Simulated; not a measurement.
The cell is LuPO4 (I4_1/amd) from a database structure; cell and atoms were relaxed with r2SCAN. The symmetry is I4_1/amd (No. 141, tetragonal); a = 6.796 Å, c = 5.954 Å in the conventional setting, 11.46 Å³ an atom. Lu has 8 O at 2.26–2.34 Å; P has 4 O at 1.54 Å; O has 1 P at 1.54 Å and 2 Lu at 2.26–2.34 Å.

3 runs of the program on this cell differ in the functional (and in the settings that go with it). Levels are in eV from each run's valence top; v1 is the last filled band, c1 the first empty one.

Run A, mean stress +0.5 GPa (compression positive):
```
point     v5     v3     v1    c1    c2    c3
    Γ  -0.78  -0.46   0.00  8.03  8.81  9.74
    X  -0.72  -0.71  -0.45  8.51  8.51  9.68
    M  -1.11  -1.01  -0.68  9.49  9.49  9.81
    Z  -1.15  -0.87  -0.53  9.48  9.51  9.68
    P  -0.99  -0.91  -0.48  8.61  8.61  9.85
    N  -1.11  -0.73  -0.12  8.87  9.12  9.55
```

Run B, mean stress 0.0 GPa (compression positive):
```
point     v5     v3     v1    c1    c2    c3
    Γ  -0.67  -0.38   0.00  6.87  7.48  8.40
    X  -0.55  -0.53  -0.33  7.22  7.22  8.41
    M  -1.00  -0.79  -0.49  8.11  8.11  8.52
    Z  -0.90  -0.78  -0.38  8.10  8.13  8.41
    P  -0.78  -0.73  -0.42  7.32  7.32  8.57
    N  -0.85  -0.58  -0.10  7.56  7.78  8.30
```

Run C, mean stress +6.2 GPa (compression positive):
```
point     v5     v3     v1    c1    c2    c3
    Γ  -0.70  -0.41   0.00  6.14  6.88  7.78
    X  -0.59  -0.58  -0.35  6.58  6.58  7.71
    M  -1.03  -0.86  -0.53  7.50  7.50  7.77
    Z  -0.98  -0.80  -0.42  7.48  7.52  7.63
    P  -0.85  -0.78  -0.43  6.69  6.69  7.88
    N  -0.92  -0.63  -0.11  6.94  7.14  7.60
```

**Question.** Match the runs to PBE, r2SCAN, HSE06.

**Answer.** A is HSE06, B is r2SCAN, C is PBE. In order of the gap: PBE 6.14, r2SCAN 6.87, HSE06 8.03 eV. The stress vanishes for r2SCAN, which relaxed the cell.

The values are computed, spin-unpolarised, and not measurements.

The runs are scalar-relativistic, without spin-orbit coupling.

The program warns that its thresholds are loose for a hybrid's stress.

The meshes of the hybrids are coarse, so their gaps aren't converged to the digits shown.

Wall-clock times with 12 atoms in the input: r2SCAN single point, 3.6 s; PBE band structure, 5.2 s; r2SCAN relaxation, 7.3 s; PBE relaxation, 8.2 s; HSE06 single point, 59 s. They ran on one NVIDIA H100 GPU, with 2 threads of AMD EPYC 7R13 (Zen 3). The times give a sense of scale, and aren't a controlled comparison. The hosts were shared, so the times are rough. The program was a development build.
